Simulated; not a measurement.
# CrTe2 (P1): convergence with wavefunction cutoff

Aim: find how far wavefunction cutoff must go before the results for CrTe2 settle, at LDA. This setting moves, with any that are tied to it; all else stays.

Everything below comes from runs of the program. Logs are shortened: lines on timing, memory, paths and dates and some standing lists are left out, and cuts for length are marked.

**1. The cell of the first run**

The typed cell holds 3 atoms: a = 3.863 Å, b = 3.863 Å, c = 6.200 Å, α = 90.00°, β = 90.00°, γ = 120.00°.

The cell is a database's computed one.

The cell isn't the ideal one: atoms moved at random, drawn with an rms of 0.05 Å.

**2. With wavefunction cutoff 400 eV**

Contents of input.yaml:

```yaml
crystal:
  lattice:
    - [3.8632595901, 0.0, 0.0]
    - [-1.9316297951, 3.3456809465, 0.0]
    - [0.0, 0.0, 6.1995532122]
  atoms:
    - { symbol: Te, position: [0.678036, 0.341214, 0.739293] }
    - { symbol: Te, position: [0.337873, 0.662589, 0.251758] }
    - { symbol: Cr, position: [0.018319, 0.021309, 0.501863], spin: 3.0 }
hamiltonian:
  xc: lda
  pseudopotentials: { kind: paw, level: accurate }
magnetization:
  spin_polarized: true
kpoints:
  mp_grid: { grid: [6, 6, 3] }
scf:
  occupations: { method: fermi_dirac, width: 0.05 }
output:
  forces: true
  stress: true
  eigenvalues: true
basis:
  ecutwfc: "400 eV"
```

Potentials or basis: built-in PAW earlier set.

On the command line:

```sh
$ dft run input.yaml --threads 2 --pin off --max-ram 5632MiB --backend cpu --events-out ev --progress --plain --runs-dir out
```

Output:

```text
Warning: basis.ecutwfc = 400 eV is below the records' recommended 1070 eV, and the density's cutoff is lower with it unless basis.ecutrho_ratio is high enough to keep the records' density cutoff: compare with a run at a higher cutoff
Warning: RAYON_NUM_THREADS=2 ignored (pool sized by the plan → 2); use --threads N
Engine: dft, aarch64-unknown-linux-gnu
Pseudopotentials: kind: paw, level: accurate
Pseudopotential: Te, paw, valence charge 16, recommended cutoff 430 eV (normal), Te.paw#accurate
Pseudopotential: Cr, paw, valence charge 14, recommended cutoff 1070 eV (high), Cr.paw
Functional definition: SPW92
  exchange = slater_x
  correlation = pw_c
Crystal: 3 atoms, lattice volume = 80.131 Å³
Basis set: ecut = 400 eV, 1461 PW (Γ)
Bands: 30, of which v1, the nominal top of the filled ones, is band 23 counted from 1 (22 counted from 0)
Symmetry: 1 space group operations
Space group: P1 (ITA 1), of the structure as read, at distance tolerance 4.3e-5 Å
Magnetic group: BNS 1.1 (UNI 1), of the structure as read, at distance tolerance 4.3e-5 Å
k-points: 56 of 108 (time reversal used)
Non-local potential: Te, projectors of the file, l = 0: 3, l = 1: 3, l = 2: 3, l = 3: 2, l = 4: 1
Non-local potential: Cr, projectors of the file, l = 0: 3, l = 1: 2, l = 2: 3, l = 3: 1
PAW form: soft (Blöchl's): semilocal exchange-correlation on the pseudo side does not see the compensation charge
PAW frozen core: Te, regenerated for the run's functional, and the local potential with it (the file was generated under x = pbe(κ = 0.804, μ = 0.2195149727645171), c = pbe(β = 0.06672455060314922))
PAW frozen core: Cr, regenerated for the run's functional, and the local potential with it (the file was generated under x = pbe(κ = 0.804, μ = 0.2195149727645171), c = pbe(β = 0.06672455060314922))
PAW one-centre angular grid: Te, 590 points (default); XC on 64 Gauss nodes
PAW one-centre angular grid: Cr, 590 points (default); XC on 64 Gauss nodes
Initial density: superposition of atomic densities (chi_scale 0.1, normalization cell)
Starting moments: Σ|m| = 3 μB on 1 of 3 sites
Initial wavefunctions: pseudopotential atomic-orbital guess
Functional: x = slater, c = lda
SCF iter   1: F=—  HF=-16971.202567 eV  |F-HF|=—  |Δ(HF+E_count)|=         —  Δρ=8.43e-2 (↑8.43e-2 ↓4.07e-2)  dr2=1.09e1  dr2_m=5.22e-1  M=2.231 μB ∫|m|=2.651 μB  β_m=0.30  ethr=3.10e-3  ⟨swp⟩=5.8  Hψ=12177  notcnv=0
Mixer restart at iter 1: flushing history
preconditioner: auto → Kerker (q_TF=auto, 2.487 Å⁻¹)  [metal: Δε(μ)=0.022 eV  Ē_g=8.046 eV  σ=0.050 eV  W_gap=0.11  n_scr=22 (ndim 8)  ℏωp=17.6 eV  f_vac=0.013  D(μ)=2.86/eV (n_scr^D=22)]
spin=Collinear: Kerker preconditioning applied to the charge; magnetization (m = ρ↑ − ρ↓) channel mixes plain (no charge-response kernel on spin).
SCF iter   2: F=—  HF=-16971.110611 eV  |F-HF|=—  |Δ(HF+E_count)|=   9.20e-2  Δρ=3.01e-2 (↑3.01e-2 ↓2.14e-2)  dr2=1.49e0  dr2_m=1.26e-1  M=2.245 μB ∫|m|=2.892 μB  β_m=0.38  ethr=3.10e-3  ⟨swp⟩=3.0  Hψ=7898  notcnv=0  defer=168
SCF iter   3: F=—  HF=-16970.858243 eV  |F-HF|=—  |Δ(HF+E_count)|=   2.52e-1  Δρ=1.48e-2 (↑1.48e-2 ↓9.69e-3)  dr2=1.90e-1  dr2_m=7.18e-2  M=2.315 μB ∫|m|=3.118 μB  β_m=0.69  ethr=3.10e-3  ⟨swp⟩=2.1  Hψ=6883  notcnv=0  defer=183
SCF iter   4: F=—  HF=-16970.895910 eV  |F-HF|=—  |Δ(HF+E_count)|=         —  Δρ=2.09e-3 (↑2.09e-3 ↓1.88e-3)  dr2=4.16e-2  dr2_m=8.84e-4  M=2.314 μB ∫|m|=3.214 μB  β_m=0.69  ethr=4.13e-4  ⟨swp⟩=2.1  Hψ=4676  notcnv=0  defer=194
Mixer restart at iter 4: flushing history
SCF iter   5: F=—  HF=-16970.890054 eV  |F-HF|=—  |Δ(HF+E_count)|=   5.86e-3  Δρ=1.06e-3 (↑1.06e-3 ↓1.03e-3)  dr2=1.67e-2  dr2_m=1.07e-4  M=2.307 μB ∫|m|=3.218 μB  β_m=0.85  ethr=9.04e-5  ⟨swp⟩=1.0  Hψ=3443  notcnv=0  defer=194
SCF iter   6: F=—  HF=-16970.886932 eV  |F-HF|=—  |Δ(HF+E_count)|=   3.12e-3  Δρ=4.40e-4 (↑4.40e-4 ↓3.59e-4)  dr2=1.25e-3  dr2_m=1.40e-5  M=2.301 μB ∫|m|=3.223 μB  β_m=0.92  ethr=3.63e-5  ⟨swp⟩=2.0  Hψ=4316  notcnv=0  defer=198
SCF iter   7: F=—  HF=-16970.886663 eV  |F-HF|=—  |Δ(HF+E_count)|=   2.69e-4  Δρ=1.58e-4 (↑1.58e-4 ↓1.37e-4)  dr2=2.45e-4  dr2_m=6.17e-7  M=2.302 μB ∫|m|=3.224 μB  β_m=0.96  ethr=2.72e-6  ⟨swp⟩=2.3  Hψ=4448  notcnv=0  defer=198
SCF iter   8: F=—  HF=-16970.886635 eV  |F-HF|=—  |Δ(HF+E_count)|=   2.80e-5  Δρ=8.93e-5 (↑8.93e-5 ↓5.73e-5)  dr2=2.23e-5  dr2_m=9.26e-7  M=2.302 μB ∫|m|=3.224 μB  β_m=0.96  ethr=5.32e-7  ⟨swp⟩=2.3  Hψ=4576  notcnv=0  defer=198
SCF iter   9: F=—  HF=-16970.886634 eV  |F-HF|=—  |Δ(HF+E_count)|=   1.08e-6  Δρ=2.14e-5 (↑2.11e-5 ↓2.14e-5)  dr2=2.61e-6  dr2_m=1.29e-8  M=2.302 μB ∫|m|=3.224 μB  β_m=0.98  ethr=4.85e-8  ⟨swp⟩=3.0  Hψ=5938  notcnv=0  defer=198
SCF iter  10: F=—  HF=-16970.886634 eV  |F-HF|=—  |Δ(HF+E_count)|=   1.28e-7  Δρ=7.48e-6 (↑7.48e-6 ↓7.04e-6)  dr2=3.08e-7  dr2_m=1.75e-9  M=2.302 μB ∫|m|=3.224 μB  β_m=0.99  ethr=5.67e-9  ⟨swp⟩=2.4  Hψ=4824  notcnv=0  defer=198
SCF iter  11: F=-16970.886634 eV  HF=-16970.886634 eV  |F-HF|=3.97e-8  |Δ(HF+E_count)|=   2.81e-8  Δρ=4.61e-6 (↑4.61e-6 ↓2.13e-6)  dr2=5.60e-8  dr2_m=1.91e-9  M=2.302 μB ∫|m|=3.224 μB  ethr=2.17e-10  ⟨swp⟩=7.3  Hψ=12677  notcnv=0
SCF 1 converged in 11 iterations: F = -16970.886634 eV  dr2 = 5.60e-8
SCF converged after 11 iterations
Magnetization: 2.3021 μB (24.1511 up, 21.8489 down)
Absolute magnetization: 3.2205 μB (∫|ρ↑−ρ↓|, with the PAW one-centre terms)
Spin contamination: 0.2316 ħ² per cell (⟨S²⟩ above its minimum at these occupations)
Per-site moments (μB) at R_I (Å): [(-0.13279046054686508, 1.0944774697669293), (-0.13791605516979077, 1.0919521131337329), (2.505186002390634, 1.0919521131337329)]
Free energy (F): -16970.886634 eV
Harris-Foulkes:  -16970.886634 eV  (|F-HF|=3.97e-8)
Internal energy: -16970.867519 eV  (E = F + TS)
E sigma→0 (E₀):  -16970.877077 eV
Entropy (-TS):   -0.019115 eV (-6.372 meV/atom)
Fermi energy:    9.253508 eV
--- Per-component energies (eV) ---
  E_band       = -778.602168
  E_kinetic    = 1153.206418
  E_local      = -7257.988045  (includes V_loc(G=0)·N_el)
  E_nonlocal   = 1724.970844
  E_hartree    = 2651.417115
  E_xc         = -913.237016
  E_vxc        = -507.758878  (∫ρ·V_xc dr)
  E_paw        = -9786.883777  (= ΣΔE_a, less E_core_relax)
  E_vpaw       = -1193.857517  (= ΣTr[D̂ρ^β], less what the cores' own moments, if any, meet on the grid)
  E_core_relax = -0.000563  (the energy of the cores' relaxation)
  E_aug_tail   = 0.000783  (compensation charges beyond the density's cutoff)
  E_ewald      = -4544.070463
  E_core_change = 1.717184  (= ΣΔE_core)
  E_smearing   = -0.019115  (= −TS)
  E_closure    = -0.000000  (closes the sum)
  Σ components = -16970.886634   (vs F -16970.886634, Δ=0.00e0)
--- Forces (eV/Å), atoms counted from 1 ---
  atom   1  Te     0.00032536     0.08915322    -0.16044669
  atom   2  Te     0.00927322     0.23329969     0.37879267
  atom   3  Cr    -0.00959491    -0.32246468    -0.21832160
  max |Σ_I F_I| component: 2.44e-5 eV/Å
--- Stress (GPa, compression-positive) ---
       -7.018026      -0.010415      -0.025495
       -0.010415      -6.762008      -0.435181
       -0.025495      -0.435181      -4.587387
  P = ⅓ Tr σ = -6.1225 GPa (-61.225 kbar)
--- Band table (eV; the first three rows and the last of 112) ---
  k-point 0 ↑: bands = ["-64.2101", "-35.5030", "-35.5008", "-35.4506", "-27.0265", "-27.0244", "-27.0126", "-27.0100", "-27.0082", "-27.0057", "-27.0045", "-26.9905", "-26.9880", "-26.9820", "-3.1113", "-1.2545", "4.3003", "6.7342", "6.7346", "8.2267", "8.2410", "8.6570", "10.1950", "10.2670", "10.5870", "11.7327", "11.8068", "14.0565", "15.0462", "16.3924"]
  k-point 1 ↑: bands = ["-64.2101", "-35.4934", "-35.4884", "-35.4852", "-27.0263", "-27.0242", "-27.0120", "-27.0100", "-27.0088", "-27.0058", "-27.0043", "-26.9907", "-26.9881", "-26.9821", "-2.8710", "-1.7298", "5.3712", "6.7808", "6.7906", "8.0597", "8.2203", "8.2328", "9.3389", "10.0295", "10.0639", "12.0280", "12.0631", "14.3193", "15.9304", "16.1493"]
  k-point 2 ↑: bands = ["-64.2098", "-35.4936", "-35.4792", "-35.4500", "-27.0264", "-27.0232", "-27.0120", "-27.0100", "-27.0073", "-27.0059", "-27.0038", "-26.9911", "-26.9876", "-26.9810", "-2.8262", "-1.1441", "4.6409", "6.3701", "6.8562", "7.6175", "8.0349", "8.4521", "9.2696", "9.8615", "10.0137", "11.4069", "11.7846", "14.8257", "16.1827", "16.4436"]
  k-point 55 ↓: bands = ["-61.6972", "-33.0415", "-33.0271", "-33.0240", "-27.0602", "-27.0561", "-27.0491", "-27.0456", "-27.0441", "-27.0388", "-27.0365", "-27.0266", "-27.0261", "-27.0153", "-1.3973", "-1.2140", "4.3869", "5.1600", "7.3755", "7.5684", "8.1648", "8.3596", "10.0029", "10.8618", "10.9774", "12.3620", "12.5488", "13.6675", "14.5737", "15.8145"]
```

Run time: 18 s. Hardware: 2 threads of Arm Neoverse V1, shared host; peak memory 0.45 GiB.

Results:

```
Free energy            : -16970.8866 eV
Pressure               : -6.1 GPa
Largest force          : 0.445 eV/Å
Band gap on the k mesh : none (metal or under the smearing width)
Net moment             : 2.30 μB per cell
Absolute moment        : 3.22 μB per cell
Site moments           : Te -0.13, -0.14; Cr +2.51 μB
```

**3. With wavefunction cutoff 500 eV**

input.yaml: that of step 2 with these lines changed.

```diff
@@ -23,2 +23,2 @@
 basis:
-  ecutwfc: "400 eV"
+  ecutwfc: "500 eV"
```

Potentials or basis: built-in PAW earlier set.

On the command line:

```sh
$ dft run input.yaml --threads 2 --pin off --max-ram 5632MiB --backend cpu --events-out ev --progress --plain --runs-dir out
```

Wall time 24 s (2 threads of Arm Neoverse V1, shared host); peak memory 0.52 GiB.

Results:

```
Free energy            : -16976.2885 eV
Pressure               : -5.2 GPa
Largest force          : 0.415 eV/Å
Band gap on the k mesh : none (metal or under the smearing width)
Net moment             : 2.35 μB per cell
Absolute moment        : 3.26 μB per cell
Site moments           : Te -0.13, -0.14; Cr +2.56 μB
```

**4. With wavefunction cutoff 600 eV**

input.yaml: that of step 3 with these lines changed.

```diff
@@ -23,2 +23,2 @@
 basis:
-  ecutwfc: "500 eV"
+  ecutwfc: "600 eV"
```

On the command line:

```sh
$ dft run input.yaml --threads 2 --pin off --max-ram 5632MiB --backend cpu --events-out ev --progress --plain --runs-dir out
```

It took 33 s on 2 threads of Arm Neoverse V1, shared host; peak memory 0.59 GiB.

Results:

```yaml
Free_energy: -16977.3391 eV
Pressure: -5.2 GPa
Largest_force: 0.419 eV/Å
Band_gap_on_the_k_mesh: none (metal or under the smearing width)
Net_moment: 2.34 μB per cell
Absolute_moment: 3.26 μB per cell
Site_moments: Te -0.13, -0.14; Cr +2.56 μB
```

**5. With wavefunction cutoff 700 eV**

input.yaml: that of step 4 with these lines changed.

```diff
@@ -23,2 +23,2 @@
 basis:
-  ecutwfc: "600 eV"
+  ecutwfc: "700 eV"
```

On the command line:

```sh
$ dft run input.yaml --threads 2 --pin off --max-ram 5632MiB --backend cpu --events-out ev --progress --plain --runs-dir out
```

Wall time 34 s (2 threads of Arm Neoverse V1, shared host); peak memory 0.68 GiB.

What came out:

```yaml
Free_energy: -16977.5285 eV
Pressure: -5.2 GPa
Largest_force: 0.418 eV/Å
Band_gap_on_the_k_mesh: none (metal or under the smearing width)
Net_moment: 2.35 μB per cell
Absolute_moment: 3.26 μB per cell
Site_moments: Te -0.13, -0.14; Cr +2.56 μB
```

**6. With wavefunction cutoff 850 eV**

input.yaml: that of step 5 with these lines changed.

```diff
@@ -23,2 +23,2 @@
 basis:
-  ecutwfc: "700 eV"
+  ecutwfc: "850 eV"
```

Potentials or basis: built-in PAW earlier set.

On the command line:

```sh
$ dft run input.yaml --threads 2 --pin off --max-ram 5632MiB --backend cpu --events-out ev --progress --plain --runs-dir out
```

Run time: 45 s. Hardware: 2 threads of Arm Neoverse V1, shared host; peak memory 0.81 GiB.

It converged, with:

* Free energy: -16977.5630 eV
* Pressure: -5.2 GPa
* Largest force: 0.417 eV/Å
* Band gap on the k mesh: none (metal or under the smearing width)
* Net moment: 2.35 μB per cell
* Absolute moment: 3.26 μB per cell
* Site moments: Te -0.13, -0.14; Cr +2.56 μB

**7. With wavefunction cutoff 1000 eV**

input.yaml: that of step 6 with these lines changed.

```diff
@@ -23,2 +23,2 @@
 basis:
-  ecutwfc: "850 eV"
+  ecutwfc: "1000 eV"
```

On the command line:

```sh
$ dft run input.yaml --threads 2 --pin off --max-ram 5632MiB --backend cpu --events-out ev --progress --plain --runs-dir out
```

Run time: 53 s. Hardware: 2 threads of Arm Neoverse V1, shared host; peak memory 0.95 GiB.

The run converged. Its results:

```
Free energy            : -16977.5649 eV
Pressure               : -5.2 GPa
Largest force          : 0.417 eV/Å
Band gap on the k mesh : none (metal or under the smearing width)
Net moment             : 2.35 μB per cell
Absolute moment        : 3.26 μB per cell
Site moments           : Te -0.13, -0.14; Cr +2.56 μB
```

**8. With wavefunction cutoff 1200 eV**

input.yaml: that of step 7 with these lines changed.

```diff
@@ -23,2 +23,2 @@
 basis:
-  ecutwfc: "1000 eV"
+  ecutwfc: "1200 eV"
```

On the command line:

```sh
$ dft run input.yaml --threads 2 --pin off --max-ram 5632MiB --backend cpu --events-out ev --progress --plain --runs-dir out
```

It took 69 s on 2 threads of Arm Neoverse V1, shared host; peak memory 1.2 GiB.

Results (log left out):

| Property | Result |
| --- | --- |
| Free energy | -16977.5655 eV |
| Pressure | -5.2 GPa |
| Largest force | 0.417 eV/Å |
| Band gap on the k mesh | none (metal or under the smearing width) |
| Net moment | 2.35 μB per cell |
| Absolute moment | 3.26 μB per cell |
| Site moments | Te -0.13, -0.14; Cr +2.56 μB |

**9. With wavefunction cutoff 1400 eV**

input.yaml: that of step 8 with these lines changed.

```diff
@@ -23,2 +23,2 @@
 basis:
-  ecutwfc: "1200 eV"
+  ecutwfc: "1400 eV"
```

Potentials or basis: built-in PAW earlier set.

On the command line:

```sh
$ dft run input.yaml --threads 2 --pin off --max-ram 5632MiB --backend cpu --events-out ev --progress --plain --runs-dir out
```

It took 93 s on 2 threads of Arm Neoverse V1, shared host; peak memory 1.4 GiB.

It converged, with:

```
Free energy            : -16977.5659 eV
Pressure               : -5.2 GPa
Largest force          : 0.417 eV/Å
Band gap on the k mesh : none (metal or under the smearing width)
Net moment             : 2.34 μB per cell
Absolute moment        : 3.26 μB per cell
Site moments           : Te -0.13, -0.14; Cr +2.56 μB
```

**10. With wavefunction cutoff 1700 eV**

input.yaml: that of step 9 with these lines changed.

```diff
@@ -23,2 +23,2 @@
 basis:
-  ecutwfc: "1400 eV"
+  ecutwfc: "1700 eV"
```

On the command line:

```sh
$ dft run input.yaml --threads 2 --pin off --max-ram 5632MiB --backend cpu --events-out ev --progress --plain --runs-dir out
```

It took 2.1 min on 2 threads of Arm Neoverse V1, shared host; peak memory 1.8 GiB.

The run converged. Its results:

| Property | Result |
| --- | --- |
| Free energy | -16977.5661 eV |
| Pressure | -5.2 GPa |
| Largest force | 0.417 eV/Å |
| Band gap on the k mesh | none (metal or under the smearing width) |
| Net moment | 2.34 μB per cell |
| Absolute moment | 3.26 μB per cell |
| Site moments | Te -0.13, -0.14; Cr +2.56 μB |

**11. The series at a glance**

```csv
wavefunction cutoff,"energy less the tightest run, at zero smearing (meV/atom)",pressure (GPa),largest force (eV/Å),absolute moment (μB),SCF cycles,CPU time (s),peak memory (GiB)
400 eV,2226.45,-6.12,0.445,3.22,11,35,0.45
500 eV,425.86,-5.20,0.415,3.26,12,46,0.52
600 eV,75.66,-5.19,0.419,3.26,13,64,0.59
700 eV,12.53,-5.22,0.418,3.26,12,66,0.68
850 eV,1.04,-5.23,0.417,3.26,13,89,0.81
1000 eV,0.42,-5.23,0.417,3.26,12,100,0.95
1200 eV,0.20,-5.23,0.417,3.26,12,140,1.2
1400 eV,0.08,-5.23,0.417,3.26,12,180,1.4
1700 eV,0.00,-5.23,0.417,3.26,12,250,1.8
```

Against the tightest run, the energy stays within 1 meV/atom from 1000 eV on; the pressure stays within 0.1 GPa from 500 eV on; the largest force stays within 0.005 eV/Å from 500 eV on; the absolute moment stays within 0.02 μB from 500 eV on. The tightest run that finished is the yardstick and may itself not be fully converged.

Caveats: a cell with one magnetic atom can't hold antiferromagnetic order, which such compounds often take; the PAW data sets come from PBE, with cores solved anew for the run's functional, which leaves a small shift of forces and pressure.
